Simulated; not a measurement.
**Checking a converged run of CrTe**

System: CrTe, an experimental structure (space group P6_3/mmc); the cell holds 4 atoms. The computed pressure is over 10 GPa in size, so the cell is far from the computed equilibrium volume. Source: COD entry 1525990, which need not be the ambient phase.

Theory: DFT, PBE, PAW, plane waves, scalar-relativistic in a development build ahead of 0.2.0.

```yaml
crystal:
  lattice:
    - [3.79000161, 0.0, 0.0]
    - [-1.89500081, 3.28223768, 0.0]
    - [0.0, 0.0, 5.8]
  atoms:
    - { symbol: Cr, position: [0.0, 0.0, 0.0], spin: 3.0 }
    - { symbol: Cr, position: [0.0, 0.0, 0.5] }
    - { symbol: Te, position: [0.33333333, 0.66666667, 0.25] }
    - { symbol: Te, position: [0.66666667, 0.33333333, 0.75] }
magnetization:
  spin_polarized: true
hamiltonian:
  xc: pbe
  pseudopotentials: { kind: paw }
basis:
  ecutwfc: 420
kpoints:
  mp_grid: { grid: [6, 6, 4] }
scf:
  occupations: { method: gaussian, width: 0.05 }
  lower_state_search: "off"
output:
  forces: true
  stress: true
```

Wall time and machine: 7.4 s on 2 threads of Arm Neoverse V2, on a shared host, peak memory 0.42 GiB.

The end of the output:

```
SCF converged after 20 iterations
Magnetization: -0.0000 μB (30.0000 up, 30.0000 down)
Absolute magnetization: 5.7114 μB (∫|ρ↑−ρ↓|, with the PAW one-centre terms)
Spin contamination: 2.5810 ħ² per cell (⟨S²⟩ above its minimum at these occupations)
Per-site moments (μB) at R_I (Å): [(2.5175, 1.0828), (-2.5175, 1.0828), (2.8314e-6, 1.0828), (2.8314e-6, 1.0828)]
Free energy (F): -20714.608158 eV
Harris-Foulkes:  -20714.608158 eV  (|F-HF|=5.09e-8)
Internal energy: -20714.604138 eV  (E = F + TS)
E sigma→0 (E₀):  -20714.606148 eV
Entropy (-TS):   -0.004019 eV (-1.005 meV/atom)
Fermi energy:    16.234881 eV
--- Forces (eV/Å), atoms counted from 1 ---
  atom   1  Cr     0.00000000     0.00000000     0.00000000
  atom   2  Cr     0.00000000    -0.00000000     0.00000000
  atom   3  Te    -0.00000000    -0.00000000    -0.00007018
  atom   4  Te     0.00000000     0.00000000     0.00007018
--- Stress (GPa, compression-positive) ---
       16.086661      -0.000000       0.000000
       -0.000000      16.086661       0.000000
        0.000000      -0.000000      17.186574
  P = ⅓ Tr σ = 16.4533 GPa (164.533 kbar)
```

The mesh is too coarse to rank close states of a metal with certainty: differences of some tens of meV/atom may change, at times in sign.

Site moments are taken inside atomic spheres and don't add up to the total.

Task: Has the SCF ended in the lowest solution? If not, by how much is it too high?

Result: No, on this mesh. A state 1.6 meV/atom (0.007 eV per cell) lower exists in this cell: ferromagnetic, site moments Cr1 2.50, Cr2 2.50 μB, total 5.35 μB per cell, no gap on the k-mesh. It was reached from: parallel moments, default search for lower states [Cr1 3.00, Cr2 3.00 μB]; the moments in brackets, symmetry off, plain SCF [Cr1 3.00, Cr2 3.00 μB]. Signs that this run gave and the runs to the lower state didn't: a notice that the order of the start wasn't kept. States within about 5 meV/atom are too close for this mesh, smearing and search to settle their order. Only collinear orders within this cell were tried; the true ground state may need a larger cell.
